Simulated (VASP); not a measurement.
Set up this calculation in VASP 6.6.1, as the native input.

```
Task                   : band structure
Functional             : PBE
Potentials or basis    : VASP PAW PBE potentials, release 54 (Sn_d, S)
Cutoff                 : 520 eV
k mesh                 : 8 × 8 × 5
Occupations            : fermi-dirac, width 0.05 eV
Spin                   : no spin polarisation
Further INCAR settings : ALGO = Normal; EDIFF = 1e-06; NBANDS = 20
```

The structure of SnS2 (Berndtite-2T) lies in POSCAR:

```
SnS2
1.0
    3.6390000000      0.0000000000      0.0000000000
   -1.8195000000      3.1514664444      0.0000000000
    0.0000000000      0.0000000000      5.8680000000
Sn S
1 2
Direct
    0.0000000000      0.0000000000      0.0000000000
    0.6666666667      0.3333333333      0.7500000000
    0.3333333333      0.6666666667      0.2500000000
```

One way to write it, as run:

INCAR

```
  ALGO = Normal
  EDIFF = 1E-6
  ENCUT = 520
  GGA = PE
  ISIF = 2
  ISMEAR = -1
  LASPH = T
  LCHARG = F
  LREAL = F
  LWAVE = F
  NBANDS = 20
  NELM = 100
  PREC = Accurate
  SIGMA = 0.05
```

KPOINTS

```
k-points
0
Gamma
  8 8 5
```

KPOINTS_OPT

```
path GMKGALHA,LM,KH
10
line-mode
reciprocal
 0.0000000000  0.0000000000  0.0000000000  G
 0.5000000000  0.0000000000  0.0000000000  M

 0.5000000000  0.0000000000  0.0000000000  M
 0.3333333333  0.3333333333  0.0000000000  K

 0.3333333333  0.3333333333  0.0000000000  K
 0.0000000000  0.0000000000  0.0000000000  G

 0.0000000000  0.0000000000  0.0000000000  G
 0.0000000000  0.0000000000  0.5000000000  A

 0.0000000000  0.0000000000  0.5000000000  A
 0.5000000000  0.0000000000  0.5000000000  L

 0.5000000000  0.0000000000  0.5000000000  L
 0.3333333333  0.3333333333  0.5000000000  H

 0.3333333333  0.3333333333  0.5000000000  H
 0.0000000000  0.0000000000  0.5000000000  A

 0.5000000000  0.0000000000  0.5000000000  L
 0.5000000000  0.0000000000  0.0000000000  M

 0.3333333333  0.3333333333  0.0000000000  K
 0.3333333333  0.3333333333  0.5000000000  H
```

Potentials or basis: VASP PAW PBE potentials, release 54 (Sn_d, S).

Launch:

```sh
$ cat potpaw_PBE.54/Sn_d/POTCAR potpaw_PBE.54/S/POTCAR > POTCAR
$ mpirun -np 1 vasp_std > vasp.out
```

Results of the run:

* Pressure: 4.2 GPa
* Largest force: 0.240 eV/Å
* Band gap on the k mesh: 1.48 eV, indirect (least direct gap 1.95 eV)
* Band gap along the path: 1.43 eV, indirect (least direct gap 1.95 eV)

Caveat: spin-orbit coupling is left out, which moves the levels of the heavy elements; this functional lacks dispersion, which binds the layers, so the pressure and a relaxed spacing across them are unreliable.

Wall time 77 s on 1 thread of Intel(R) Xeon(R) Platinum 8375C CPU @ 2.90GHz (Ice Lake) (shared host), peak memory 0.21 GiB.
